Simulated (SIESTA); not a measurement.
The system is Fe2O3 (Hematite).

```
Fe O
1.0
     2.51900    1.45435    4.59067
    -2.51900    1.45435    4.59067
     0.00000   -2.90869    4.59067
Fe O
4 6
Direct
  0.35530 0.35530 0.35530
  0.14470 0.14470 0.14470
  0.64470 0.64470 0.64470
  0.85530 0.85530 0.85530
  0.55590 0.25000 0.94410
  0.25000 0.94410 0.55590
  0.94410 0.55590 0.25000
  0.44410 0.75000 0.05590
  0.75000 0.05590 0.44410
  0.05590 0.44410 0.75000
```

Base run:

| Property | Result |
| --- | --- |
| Program | SIESTA 5.4.2 |
| Functional | vdW-DF-cx |
| Potentials or basis | PseudoDojo 0.4 standard (PBE files) |
| Basis | DZP (energy shift 0.003 Ry; two zetas on semicore shells) |
| Grid cutoff | 800 Ry |
| Energy shift | 0.003 Ry |
| k mesh | 5 × 5 × 5 |
| Occupations | fermi-dirac, width 0.05 eV |
| Spin | collinear spin, ferromagnetic start |
| Starting moments | [3.0, 3.0, 3.0, 3.0, 0.0, 0.0, 0.0, 0.0, 0.0, 0.0] μB |

Its results: band gap on the k mesh none (metal or under the smearing width); pressure -10.6 GPa; net moment 13.09 μB per cell; site moments Fe +3.07; O +0.14 μB; largest force 0.876 eV/Å.

Problem. The run is repeated on the same cell with these changes: functional from vdW-DF-cx to PBE; k mesh from 5 × 5 × 5 to 7 × 7 × 7. What comes out?

Solution. Band gap on the k mesh none (metal or under the smearing width); pressure 1.9 GPa; net moment 15.67 μB per cell; site moments Fe +3.54; O +0.25 μB; largest force 0.610 eV/Å.

Several settings changed at once, so the effect can't be laid on one alone.

Caveats: short orbitals over semicore shells can move pressures by several GPa; the basis of atomic orbitals isn't converged, which shifts pressures, moduli and gaps; semilocal functionals often make such compounds metallic where correlation or magnetic order opens a gap, which also shifts bond lengths; only a ferromagnetic start was run, and an antiferromagnetic order may lie lower in energy; the potentials were made for another functional, which shifts forces and pressure (some runs).

Wall-clock times with 10 atoms in the input: vdW-DF-cx band structure, 6.6 min on one thread of Intel Xeon 6975P-C (Granite Rapids); PBE band structure, 7.9 min on one thread of Arm Neoverse V2. Launch command of the longer: `siesta < Fe2O3.fdf > Fe2O3.out 2>&1`. Each time covers all that its run computed. The hosts were shared, so the times are rough.
